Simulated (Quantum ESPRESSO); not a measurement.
# ScF3 (Pm-3m) in Quantum ESPRESSO: settings compared, part 3 of 3

Quantum ESPRESSO 7.5.

## 4. Phonons, AM05

The input, pw.in:

```
&CONTROL
  calculation = 'scf'
  prefix = 'pwscf'
  outdir = './tmp'
  pseudo_dir = './pseudo'
  tprnfor = .true.
  tstress = .true.
  disk_io = 'low'
/
&SYSTEM
  ibrav = 0
  nat = 4
  ntyp = 2
  ecutwfc = 84
  nbnd = 24
  input_dft = 'XC-000I-000I-120L-135L-000I-000I'
  occupations = 'smearing'
  smearing = 'fd'
  degauss = 0.00367493
/
&ELECTRONS
  conv_thr = 8d-10
  electron_maxstep = 120
  mixing_beta = 0.5
/
ATOMIC_SPECIES
Sc    44.9559 Sc.upf
F     18.9984 F.upf
CELL_PARAMETERS angstrom
   4.0124500000    0.0000000000    0.0000000000
   0.0000000000    4.0124500000    0.0000000000
   0.0000000000    0.0000000000    4.0124500000
ATOMIC_POSITIONS crystal
Sc     0.0000000000    0.0000000000    0.0000000000
F      0.0000000000    0.0000000000    0.5000000000
F      0.0000000000    0.5000000000    0.0000000000
F      0.5000000000    0.0000000000    0.0000000000
K_POINTS automatic
4 4 4 1 1 1
```

The input, scf2.in:

```
&CONTROL
  calculation = 'scf'
  prefix = 'pwscf'
  outdir = './tmp'
  pseudo_dir = './pseudo'
  tprnfor = .true.
  tstress = .true.
  disk_io = 'low'
/
&SYSTEM
  ibrav = 0
  nat = 4
  ntyp = 2
  ecutwfc = 84
  nbnd = 24
  input_dft = 'XC-000I-000I-120L-135L-000I-000I'
  occupations = 'fixed'
/
&ELECTRONS
  conv_thr = 1d-13
  electron_maxstep = 120
  mixing_beta = 0.5
  startingpot = 'file'
  startingwfc = 'file'
/
ATOMIC_SPECIES
Sc    44.9559 Sc.upf
F     18.9984 F.upf
CELL_PARAMETERS angstrom
   4.0124500000    0.0000000000    0.0000000000
   0.0000000000    4.0124500000    0.0000000000
   0.0000000000    0.0000000000    4.0124500000
ATOMIC_POSITIONS crystal
Sc     0.0000000000    0.0000000000    0.0000000000
F      0.0000000000    0.0000000000    0.5000000000
F      0.0000000000    0.5000000000    0.0000000000
F      0.5000000000    0.0000000000    0.0000000000
K_POINTS automatic
4 4 4 1 1 1
```

The input, ph.in:

```
phonons of ScF3
&INPUTPH
  prefix = 'pwscf'
  outdir = './tmp'
  tr2_ph = 1d-16
  fildyn = 'dyn'
  niter_ph = 60
  alpha_mix(1) = 0.7
  epsil = .true.
/
0.0000000000 0.0000000000 0.0000000000
```

The input, dynmat.in:

```
&INPUT
  fildyn = 'dyn'
  asr = 'crystal'
  lperm = .true.
  filout = 'dynmat.disp'
  fileig = 'dynmat.eig'
/
```

The input, dynmat_lo.in:

```
&INPUT
  fildyn = 'dyn'
  asr = 'crystal'
  filout = 'dynmat_lo.disp'
  fileig = 'dynmat_lo.eig'
  q(1) = 0
  q(2) = 0
  q(3) = 1
/
```

Potentials or basis: PseudoDojo 0.4.1 SR PBE standard.

On the command line:

```
$ OMP_NUM_THREADS=1 pw.x -in pw.in > pw.out
$ OMP_NUM_THREADS=1 pw.x -in scf2.in > scf2.out
$ OMP_NUM_THREADS=1 ph.x -in ph.in > ph.out
$ OMP_NUM_THREADS=1 dynmat.x -in dynmat.in > dynmat.out
$ OMP_NUM_THREADS=1 dynmat.x -in dynmat_lo.in > dynmat_lo.out
```

pw.out:

```text
This program is part of the open-source Quantum ESPRESSO suite
     for quantum simulation of materials; please cite
         "P. Giannozzi et al., J. Phys.:Condens. Matter 21 395502 (2009);
         "P. Giannozzi et al., J. Phys.:Condens. Matter 29 465901 (2017);
         "P. Giannozzi et al., J. Chem. Phys. 152 154105 (2020);
     in publications or presentations arising from this work. More details at

     IMPORTANT: XC functional enforced from input :
     Exchange-correlation= XC-000I-000I-120L-135L-000I-000I
                           (   0   0 120 135   0   0   0)
     Any further DFT definition will be discarded
     Please, verify this is what you really want

     Message from routine setup:
     using ibrav=0 with symmetry is DISCOURAGED, use correct ibrav instead

     G-vector sticks info
     --------------------
     sticks:   dense  smooth     PW     G-vecs:    dense   smooth      PW
[... 191 lines left out ...]
   -45.9450 -25.0549 -25.0530 -25.0530 -19.2433 -19.2046 -19.2046  -3.0676
    -3.0112  -3.0112  -2.2764  -2.2241  -2.2241  -0.3221  -0.3221  -0.2743
     7.5443   7.5683   7.5683  10.2592  10.2592  11.8308  13.7217  14.5233

     the Fermi energy is     0.9022 ev

!    total energy              =    -244.45062785 Ry
     estimated scf accuracy    <          5.8E-11 Ry
     smearing contrib. (-TS)   =      -0.00000000 Ry
     internal energy E=F+TS    =    -244.45062785 Ry

     The total energy is F=E-TS. E is the sum of the following terms:
     one-electron contribution =    -159.10884681 Ry
     hartree contribution      =      91.88426961 Ry
     xc contribution           =     -48.51037835 Ry
     ewald contribution        =    -128.71567231 Ry

     convergence has been achieved in  11 iterations

     Forces acting on atoms (cartesian axes, Ry/au):

     atom    1 type  1   force =     0.00000000    0.00000000    0.00000000
     atom    2 type  2   force =     0.00000000    0.00000000    0.00000000
     atom    3 type  2   force =     0.00000000    0.00000000    0.00000000
     atom    4 type  2   force =     0.00000000    0.00000000    0.00000000

     Total force =     0.000000     Total SCF correction =     0.000000

     Computing stress (Cartesian axis) and pressure

          total   stress  (Ry/bohr**3)                   (kbar)     P=       12.67
   0.00008616   0.00000000   0.00000000           12.67        0.00        0.00
   0.00000000   0.00008616   0.00000000            0.00       12.67        0.00
   0.00000000   0.00000000   0.00008616            0.00        0.00       12.67

=------------------------------------------------------------------------------=
   JOB DONE.
=------------------------------------------------------------------------------=
```

ph.out:

```text
This program is part of the open-source Quantum ESPRESSO suite
     for quantum simulation of materials; please cite
         "P. Giannozzi et al., J. Phys.:Condens. Matter 21 395502 (2009);
         "P. Giannozzi et al., J. Phys.:Condens. Matter 29 465901 (2017);
         "P. Giannozzi et al., J. Chem. Phys. 152 154105 (2020);
     in publications or presentations arising from this work. More details at

[... 389 lines left out ...]

     INITIALIZATION:

     DIELECTRIC CONSTANT AND EFFECTIVE CHARGES:

     DYNAMICAL MATRIX:

      Additional routines

=------------------------------------------------------------------------------=
   JOB DONE.
=------------------------------------------------------------------------------=
```

Run time: 5.2 min. Hardware: 1 thread of Intel Xeon at 2.70GHz, shared host; peak memory 0.11 GiB.

Results:

| Quantity | Value |
| --- | --- |
| Free energy | -3325.9202 eV |
| Pressure after relaxing | 1.3 GPa |
| Electronic dielectric tensor (diagonal) | 2.23 |
| Born charges (mean of the diagonal) | Sc +3.99; F -1.32 e |
| Highest phonon frequency at Γ, LO-TO splitting left out | 450 cm⁻¹ |
| Most unstable mode | 28i cm⁻¹ |
| Static dielectric tensor (diagonal) | 8.48 |

Phonon frequencies in cm⁻¹ (negative: imaginary):
| q point | frequencies |
| --- | --- |
| (0.000, 0.000, 0.000) | -28 -28 -28 129 129 129 191 191 191 450 450 450 |

Electronic dielectric tensor:
```
2.23 0.00 0.00
0.00 2.23 0.00
0.00 0.00 2.23
```

Born effective charge tensors (e):
atom 1, Sc
```
3.99 0.00 0.00
0.00 3.99 0.00
0.00 0.00 3.99
```
atom 2, F
```
-0.64  0.00  0.00
 0.00 -0.64  0.00
 0.00  0.00 -2.69
```
atom 3, F
```
-0.64  0.00  0.00
 0.00 -2.69  0.00
 0.00  0.00 -0.64
```
atom 4, F
```
-2.69  0.00  0.00
 0.00 -0.64  0.00
 0.00  0.00 -0.64
```

Optical modes at Γ, degenerate ones joined, polar ones without the macroscopic field:
```tsv
cm⁻¹	components	symmetry	active in	IR intensity, summed ((D/Å)²/amu)
129	3	T2u	silent	0.00
190	3	T1u	IR	13.26
450	3	T1u	IR	40.66
```

Zone-centre frequencies without and with the macroscopic field along z (cm⁻¹):
```
                      optical modes in rising order
       without  129 129 129 190 190 190 450 450 450
with the field  129 129 129 190 190 251 450 450 665
```

Static dielectric tensor, electrons and zone-centre modes:
```
8.48 0.00 0.00
0.00 8.48 0.00
0.00 0.00 8.48
```

Caveat: the potentials were made for another functional, which shifts forces and pressure; before the sum rule the acoustic modes lie tens of cm⁻¹ from zero, a sign that the density grid also shifts the optical modes.
